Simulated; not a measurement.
**SrAlGe: checking dH/dP = V**

Computed with DFT PBEsol, scalar-relativistic, plane waves, PAW. Run with 420 eV cutoff, 12×12×10 k-mesh, Gaussian smearing of 0.10 eV, no spin polarisation.

Reference structure (relaxed):

```xyz
3
Lattice="4.2878 0.0000 0.0000 -2.1439 3.7134 0.0000 0.0000 0.0000 4.6464" Properties=species:S:1:pos:R:3 pbc="T T T"
Sr    0.0000    0.0000    0.0000
Al    2.1439    1.2378    2.3232
Ge    0.0000    2.4756    2.3232
```

Cell and atoms were relaxed at each target pressure within the start's symmetry (P-6m2), at zero temperature; other phases can be more stable under pressure. H = E + PV with P the target; E is the free energy at the smearing used, whose derivative the pressure is, per atom and counted from zero pressure. The mesh named is that at zero pressure; some other pressures ran on another.

```tsv
P (GPa)	V (Å³/atom)	E − E0 (meV)	H − H0 (meV)
0	24.661	0.0	0.0
3	23.343	11.9	449.0
8	21.718	66.3	1150.7
15	20.105	180.3	2062.6
30	17.806	495.7	3829.8
60	14.364	1312.5	6691.6
```

Problem. Thermodynamics gives dH/dP = V along a relaxed path. Integrate V over P by the trapezoid rule and compare with the computed enthalpies.

Solution. With 1 eV/Å³ = 160.22 GPa, each step adds the mean volume times ΔP / 160.22:
```tsv
P (GPa)	∫V dP (meV)	H − H0 (meV)	difference (meV)
3	449.4	449.0	0.4
8	1152.5	1150.7	1.8
15	2066.2	2062.6	3.6
30	3840.8	3829.8	11.0
60	6852.7	6691.6	161.0
```

The rule runs 161.0 meV high at 60 GPa. Between 30 and 60 GPa the cell collapses within the same symmetry (a 4.03 → 4.22 Å, b 4.03 → 4.22 Å, c 3.81 → 2.79 Å), so V falls steeply somewhere between these two points, and the points alone don't tell where.

Problem. At 60 GPa, how much of the enthalpy change is stored energy and how much is the PV term?

Solution. E rises by 1312 meV/atom and PV is 60 × 14.364 / 160.22 = 5379 meV/atom, so PV makes 80 % of ΔH. So between rival structures at high pressure a small difference in volume can outweigh the difference in energy: 1 % of this volume is worth 53.8 meV/atom at this pressure.

Problem. What bulk modulus do the lowest pressures give, and how is the compression shared among the axes?

Solution. From the pressures that the runs reached, -2.96 GPa (26.528 Å³) and 3.01 GPa (23.343 Å³), B = −ΔP/Δln V = 5.97 / 0.1279 = 47 GPa, a mean over that range. The linear compressibilities −Δln(length)/ΔP are 4.65 along a, 4.65 along b, 12.14 along c (in TPa⁻¹). With fixed angles they add up to 1/B: 21.45 against 21.45. Softest: c, at 57 % of the volume change per axis.

Time and hardware: 7 of the runs behind this (inputs of 3 atoms) took 62 s to 3 min of wall time each (median 73 s), on one thread (processor not recorded). For example: PBEsol cell relaxation, 73 s. The program was a development build.
